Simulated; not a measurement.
A plane-wave DFT run (scalar-relativistic PAW potentials unless the input names others): input and command.

```yaml
crystal:
  lattice:
    - [4.7595544276, 0.0, 0.0]
    - [0.0, 4.7595544276, 0.0]
    - [0.0, 0.0, 4.7595544276]
  atoms:
    - { symbol: Al, position: [0.5, 0.5, 0.0] }
    - { symbol: Al, position: [0.5, 0.0, 0.5] }
    - { symbol: Al, position: [0.0, 0.5, 0.5] }
    - { symbol: Ga, position: [0.0, 0.0, 0.0] }
    - { symbol: "N", position: [0.7447077174, 0.7447077174, 0.2552922826] }
    - { symbol: "N", position: [0.7447077174, 0.2552922826, 0.7447077174] }
    - { symbol: "N", position: [0.2552922826, 0.7447077174, 0.7447077174] }
    - { symbol: "N", position: [0.2552922826, 0.2552922826, 0.2552922826] }
basis:
  ecutwfc: 420
kpoints:
  mp_grid: { grid: [6, 5, 7] }
hamiltonian:
  xc: pbesol
scf:
  occupations: { method: gaussian, width: 0.05 }
  max_iter: 60
output:
  forces: true
  eigenvalues: true
  stress: true
```

```bash
dft run input.yaml --threads 2 --pin off --max-ram 5120MiB --backend cpu --events-out ev --progress --plain --runs-dir out
```

Abridged log:
```
Warning: crystal.symmetry: narrowed to the stabiliser of the k-point mesh — unitary ops 24 → 4; excluded 20 operations that carry a point of the 6×5×7 mesh (shift [0, 0, 0]) off the mesh (the run samples exactly the mesh kpoints.mp_grid names, as under crystal.symmetry.detect: false, and its converged state has the mesh's symmetry, not the crystal's; ε∞, the Born charges and the force constants of a linear response (`dielectric:` by the response, `phonons.method: dfpt`) are averaged over those of the crystal's operations that the state keeps within a tolerance, where `mesh_tensors`, `unaverage ...
Pseudopotentials: kind: paw
Pseudopotential: Al, paw, valence charge 3, recommended cutoff 420 eV (normal)
Pseudopotential: Ga, paw, valence charge 13, recommended cutoff 420 eV (normal)
Pseudopotential: N, paw, valence charge 5, recommended cutoff 420 eV (normal)
Functional definition: PBEsol
Crystal: 8 atoms, lattice volume = 107.820 Å³
Basis set: ecut = 420 eV, 2103 PW (Γ), exchange–correlation on 64×64×64 points (8 copies of the dense FFT grid, shifted against one another)
Bands: 29, of which v1, the nominal top of the filled ones, is band 21 counted from 1 (20 counted from 0)
Symmetry: 4 space group operations
k-points: 48 of 210 (time reversal used)
Initial density: superposition of atomic densities (neutral atoms: chi_scale 0, normalization atom), corrected by the library's trained network
Initial wavefunctions: pseudopotential atomic-orbital guess
Functional: x = pbesol(κ = 0.804, μ = 0.12345679), c = pbesol(β = 0.046)
SCF iter   1: F=—  HF=-6838.210740 eV  |F-HF|=—  |Δ(HF+E_count)|=         —  Δρ=1.11e-2  dr2=1.51e-1  ethr=1.77e-3  ⟨swp⟩=7.8  Hψ=6936  notcnv=0
SCF iter   2: F=—  HF=-6838.176116 eV  |F-HF|=—  |Δ(HF+E_count)|=   3.46e-2  Δρ=3.41e-3  dr2=1.71e-2  ethr=3.58e-4  ⟨swp⟩=2.5  Hψ=2270  notcnv=0  defer=143
SCF iter   3: F=—  HF=-6838.172183 eV  |F-HF|=—  |Δ(HF+E_count)|=   3.93e-3  Δρ=8.01e-4  dr2=4.87e-4  ethr=4.07e-5  ⟨swp⟩=2.0  Hψ=1800  notcnv=0  defer=104
automatic band count: iteration 3 solves 28 bands in place of 29: the levels show a gap, and the empty bands left out lie too high to hold charge; the band table lists the bands solved (type scf.n_extra_bands for more)
SCF iter   4: F=—  HF=-6838.172162 eV  |F-HF|=—  |Δ(HF+E_count)|=   2.10e-5  Δρ=3.11e-4  dr2=9.28e-5  ethr=1.16e-6  ⟨swp⟩=2.0  Hψ=1682  notcnv=0  defer=104
SCF iter   5: F=—  HF=-6838.172092 eV  |F-HF|=—  |Δ(HF+E_count)|=   6.99e-5  Δρ=7.60e-5  dr2=4.95e-6  ethr=2.21e-7  ⟨swp⟩=2.0  Hψ=2228  notcnv=0  defer=104
SCF iter   6: F=—  HF=-6838.172057 eV  |F-HF|=—  |Δ(HF+E_count)|=   3.45e-5  Δρ=2.71e-5  dr2=7.02e-7  ethr=1.18e-8  ⟨swp⟩=2.0  Hψ=1816  notcnv=0  defer=104
SCF iter   7: F=-6838.172057 eV  HF=-6838.172057 eV  |F-HF|=1.31e-9  |Δ(HF+E_count)|=   7.31e-9  Δρ=2.62e-6  dr2=8.81e-9  ethr=2.38e-10  ⟨swp⟩=9.2  Hψ=5635  notcnv=0
SCF 1 converged in 7 iterations: F = -6838.172057 eV  dr2 = 8.81e-9
SCF converged after 7 iterations
Free energy (F): -6838.172057 eV
Harris-Foulkes:  -6838.172057 eV  (|F-HF|=1.31e-9)
Internal energy: -6838.172057 eV  (E = F + TS)
E sigma→0 (E₀):  -6838.172057 eV
Fermi energy:    5.946818 eV
--- Forces (eV/Å), atoms counted from 1 ---
  atom   1  Al     0.00000000     0.00000000     0.00000000
  atom   2  Al     0.00000000     0.00000000     0.00000000
  atom   3  Al     0.00000000     0.00000000     0.00000000
  atom   4  Ga     0.00000000     0.00000000     0.00000000
  atom   5  N     -0.02163237    -0.02176802     0.02157031
  atom   6  N     -0.02163237     0.02176802    -0.02157031
  atom   7  N      0.02163237    -0.02176802    -0.02157031
  atom   8  N      0.02163237     0.02176802     0.02157031
--- Stress (GPa, compression-positive) ---
      -28.436661       0.000000       0.000000
        0.000000     -28.436186       0.000000
        0.000000       0.000000     -28.436852
  P = ⅓ Tr σ = -28.4366 GPa (-284.366 kbar)
```

One setting here is unusual or wrong in general: a mesh that breaks the symmetry (kpoints.mp_grid.grid: [6, 6, 6] → [6, 5, 7]). For this cell it did little harm to the result: the run converged in 7 SCF iterations (reference: 7) with an energy at zero smearing 0.03 meV/atom above the reference's, pressure -28.44 GPa, largest force 0.038 eV/Å, gap on the mesh 1.69 eV. The program drops the symmetry operations that the mesh breaks, which leaves more k-points to solve, 48 here. A reference run from the same start on usual settings converged with pressure -28.44 GPa, largest force 0.038 eV/Å, gap on the mesh 1.69 eV.

The run took 14 s on 2 threads of AMD EPYC (Zen 3) (shared host), peak memory 0.42 GiB.